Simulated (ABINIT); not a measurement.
# BeTe in ABINIT: convergence with k mesh

Input of the first run (k mesh 1 × 1 × 1); the others differ in this setting and in those tied to it:

File run.abi:

```
# Pseudopotentials
pp_dirpath "./"
pseudos "Te.upf, Be.upf"

# Structure
acell 7.4027593915 7.4027593915 7.4027593915
rprim
     0.0000000000     0.7071067812     0.7071067812
     0.7071067812     0.0000000000     0.7071067812
     0.7071067812     0.7071067812     0.0000000000
ntypat 2
znucl 52 4
natom 2
typat 1 2
xcart
     7.8004716661     7.7778793856     7.9136738577
    -0.0595533771     0.0361654463    -0.0436665441
chkprim 0
chksymtnons 0
tolsym 1.0e-6

# Plane-wave basis
ecut 1442.203471 eV

# k points
kptopt 1
ngkpt 1 1 1
nshiftk 1
shiftk 0.0 0.0 0.0

# Exchange and correlation
ixc -116133

# Bands and occupations
nband 18
occopt 4
tsmear 0.00183747

# SCF cycle
nstep 100
tolvrs 1.0e-10

# Output
iomode 3
prtwf 0
prtden 0
prteig 0
prtebands 0
enunit 2
```

Potentials or basis: PseudoDojo NC SR PBEsol v0.4 stringent.

The run is started by

```sh
$ abinit run.abi > log 2>&1
```

The cell isn't the ideal one: atoms moved at random, drawn with an rms of 0.05 Å.

Hardware: 1 thread of Arm Neoverse V2, on a shared host.

Q: The values tried are 1 × 1 × 1, 2 × 2 × 2, 3 × 3 × 3, 4 × 4 × 4, 5 × 5 × 5, 6 × 6 × 6, loosest first. From which on does the largest force stay within 0.005 eV/Å of the tightest run that finished?

A: From 5 × 5 × 5 on.

```csv
k mesh,energy less the tightest run (meV/atom),pressure (GPa),largest force (eV/Å),gap on the mesh (eV),SCF cycles,CPU time (s),peak memory (GiB)
1 × 1 × 1,7979.33,66.80,0.275,2.670,13,3.8,0.09
2 × 2 × 2,921.13,10.99,0.650,1.355,11,14,0.09
3 × 3 × 3,176.06,4.40,0.622,1.815,10,37,0.11
4 × 4 × 4,40.71,3.05,0.611,1.473,10,86,0.13
5 × 5 × 5,8.67,2.69,0.607,1.625,10,160,0.18
6 × 6 × 6,0.00,2.58,0.606,1.486,11,310,0.24
```

Not settled before the last step: the energy (to 1 meV/atom), the pressure (to 0.1 GPa), the gap on the mesh (to 0.01 eV). Meshes of other sizes hit other points, so gaps and Fermi surfaces needn't settle smoothly. The tightest run that finished is the yardstick and may itself not be fully converged.

Caveat, for the tightest run too: spin-orbit coupling is left out, which moves the levels of the heavy elements.
